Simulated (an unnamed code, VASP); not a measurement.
One calculation of InGaP2, two programs

Contents of INCAR:

```
PREC = Accurate
ENCUT = 520
EDIFF = 1E-6
ISMEAR = 0
SIGMA = 0.03
LREAL = False
LASPH = True
NELM = 100
ALGO = Normal
ISIF = 2
LWAVE = False
LCHARG = False
NBANDS = 26
```

File KPOINTS:

```
Automatic mesh
0
Gamma
  12 12 12
```

File POSCAR:

```
InGaP2
1.0
    2.0273717651      1.1705036343      6.6343427726
   -2.0273717651      1.1705036343      6.6343427726
    0.0000000000     -2.3410072687      6.6343427726
In Ga P
1 1 2
Direct
    0.5002470000      0.5002470000      0.5002470000
    0.0002190000      0.0002190000      0.0002190000
    0.1195750000      0.1195750000      0.1195750000
    0.6299580000      0.6299580000      0.6299580000
```

Input for the unnamed code:

```yaml
crystal:
  lattice:
    - [2.0273717651, 1.1705036343, 6.6343427726]
    - [-2.0273717651, 1.1705036343, 6.6343427726]
    - [0.0, -2.3410072687, 6.6343427726]
  atoms:
    - { symbol: In, position: [0.500247, 0.500247, 0.500247] }
    - { symbol: Ga, position: [0.000219, 0.000219, 0.000219] }
    - { symbol: P, position: [0.119575, 0.119575, 0.119575] }
    - { symbol: P, position: [0.629958, 0.629958, 0.629958] }
basis:
  ecutwfc: 420
kpoints:
  mp_grid: { grid: [12, 12, 12] }
hamiltonian:
  xc: lda
scf:
  occupations: { method: gaussian, width: 0.03 }
output:
  forces: true
  stress: true
  eigenvalues: true
```

The cell comes from a database or a generator and needn't be the stable form of this composition.

Alike in both runs: task single point; functional LDA; k mesh 12 × 12 × 12; occupations gaussian, width 0.03 eV; no spin polarisation.

|  | VASP | unnamed code |
| --- | --- | --- |
| version | VASP 6.6.1 | unnamed code |
| potentials or method | VASP PAW LDA potentials, release 64 (In_d, Ga_d, P) | scalar-relativistic, plane waves, PAW |
| plane-wave cutoff (eV) | 520 | 420 |
| valence electrons in the cell | 36 | 36 |

VASP gave:

| Property | Result |
| --- | --- |
| gap on the k mesh at the Fermi level (eV) | 0.38 |
| least direct gap on the mesh (eV) | 0.38 |
| pressure (GPa) | -4.4 |
| rms of the force components (eV/Å) | 0.026 |

What did the unnamed code give for the same quantities?

gap on the k mesh at the Fermi level (eV): 0.36; least direct gap on the mesh (eV): 0.36; pressure (GPa): -4.4; rms of the force components (eV/Å): 0.025.

Atom by atom the forces differ by 0.001 eV/Å (rms over components).

Caveats: spin-orbit coupling is left out, which moves the levels of the heavy elements.

How long it took:

|  | unnamed code | VASP |
| --- | --- | --- |
| wall time | 28 s | not given |
| run on | 2 threads | 1 core |
| processor | Arm Neoverse V1 | Intel Xeon Platinum 8124M (Skylake/Cascade Lake) |
| launch command | `dft run input.yaml --threads 2 --pin off --max-ram 5120MiB --backend cpu --events-out ev --progress --plain --runs-dir out` | `mpirun -np 1 vasp_std > vasp.out` |

Each time is that of a single run on a host shared with other jobs, which can slow it. A run may also have computed things that aren't shown. The unnamed code was a development build.
